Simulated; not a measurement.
# ZnS with Gd replacing Zn, one structure, two calculations

Cell: a supercell of ZnS (space group P6_3mc) built from a COD entry, with the ions relaxed around the defect (PBE).

```cif
data_GdZn17S18
_symmetry_space_group_name_H-M 'P31m'
_symmetry_Int_Tables_number 157
_cell_length_a 6.6026
_cell_length_b 6.6026
_cell_length_c 18.6900
_cell_angle_alpha 90.000
_cell_angle_beta 90.000
_cell_angle_gamma 120.000
loop_
_atom_site_label
_atom_site_type_symbol
_atom_site_symmetry_multiplicity
_atom_site_Wyckoff_symbol
_atom_site_fract_x
_atom_site_fract_y
_atom_site_fract_z
Gd Gd 1 a 0.0000 0.0000 0.0003
Zn2 Zn 2 b 0.3333 0.6667 0.0037
Zn4 Zn 1 a 0.0000 0.0000 0.4995
Zn5 Zn 2 b 0.3333 0.6667 0.4998
Zn7 Zn 3 c 0.3425 0.3425 0.1738
Zn10 Zn 3 c 0.3324 0.0000 0.6622
Zn13 Zn 3 c 0.3320 0.0000 0.3368
Zn16 Zn 3 c 0.3390 0.3390 0.8245
S19 S 1 a 0.0000 0.0000 0.1386
S20 S 2 b 0.3333 0.6667 0.1267
S22 S 1 a 0.0000 0.0000 0.6239
S23 S 2 b 0.3333 0.6667 0.6246
S25 S 3 c 0.3355 0.3355 0.2957
S28 S 3 c 0.3289 0.0000 0.7882
S31 S 3 c 0.3332 0.0000 0.4598
S34 S 3 c 0.3686 0.3686 0.9517
```

One atom of each set is listed.

First run. The numbers come from a DFT calculation (PBE, plane waves and PAW, scalar-relativistic, collinear spin, 420 eV cutoff, Γ-centred 3×3×1 k-points, Fermi–Dirac smearing 0.01 eV, cell charge +1). Start moments as typed (μB): 7 on each Gd, none on the rest.

```tsv
site	V_zz (10²¹ V/m²)	η	m (μB)
Gd	-2.32	0.00	6.88
Zn2	-2.16	0.00	0.00
Zn7	-2.82	0.44	0.00
Zn10	1.88	0.10	0.00
Zn13	-1.00	0.06	0.00
Zn16	3.71	0.36	0.00
S19	-6.37	0.00	-0.01
S20	1.90	0.00	0.00
S22	-0.68	0.00	0.00
S23	-0.60	0.00	0.00
S25	1.29	0.02	0.00
S28	-1.79	0.33	0.00
S31	0.23	0.52	0.00
S34	-6.48	0.15	-0.01
```

Second run. The same atoms and settings, except that the functional is r2SCAN and the cutoff is 500 eV.

(1) What does the second run give?

Results:

(1) 

```tsv
site	V_zz	η	change of V_zz	m (μB)
Gd	-2.39	0.00	-0.07	6.96
Zn2	-2.21	0.00	-0.05	0.00
Zn7	-2.92	0.43	-0.10	0.00
Zn10	1.94	0.10	+0.06	0.00
Zn13	-1.04	0.06	-0.04	0.00
Zn16	3.82	0.35	+0.11	0.00
S19	-6.05	0.00	+0.32	-0.02
S20	1.86	0.00	-0.04	0.00
S22	-0.65	0.00	+0.03	0.00
S23	-0.56	0.00	+0.04	0.00
S25	1.25	0.05	-0.04	0.00
S28	-1.75	0.32	+0.04	0.00
S31	0.22	0.59	-0.01	0.00
S34	-6.12	0.17	+0.36	-0.02
```

The largest change of V_zz is on S34, from -6.48 to -6.12. In per cent, |V_zz| changes by +3 on Gd, +3 to +4 on Zn, -7 to -2 on S (all sites that start above 0.5). The table leaves out 2 of the 16 sites, with |V_zz| up to 0.33; their tensors move by 0.02 at most along any direction. The statements above cover all sites. The absolute magnetisation of the cell goes from 7.1 to 7.3 μB.

The defect repeats with the cell of 36 atoms, so it feels its images: sites between two images don't show the values beside a lone defect, and zeros or small values of η there can come from the images' arrangement. S and Zn carry a gradient in the pure host already, so the values there aren't the defect's effect alone. The relaxation keeps the site symmetry 3m of the start, so the impurity can move only along its axis; a start off the site could end lower. A uniform background compensates the cell's charge. Without spin–orbit coupling the gradients at and beside Gd can be off by some per cent, at some sites by more.
For the first run: With a gap of 0.9 eV on this mesh, small gradients can still move by 0.1 × 10²¹ V/m² or more as the k-mesh gets denser.
For the second run: The program didn't check the stability of this electronic state in full, so a lower one may lie near. With these PAW files V_zz is typically within 2 to 3 % of all-electron values, but misses above 10 % occur on Zn.

Of two timed runs behind this (inputs of 36 atoms), the shorter needed 3 min of wall time and the longer 4.2 min, on 4 threads of Arm Neoverse V1. Launch command: `dft run input.yaml --threads 4 --pin off --max-ram 8192MiB --backend cpu --events-out ev --progress --plain --runs-dir out`. The machines were shared with other jobs. The program was a development build.
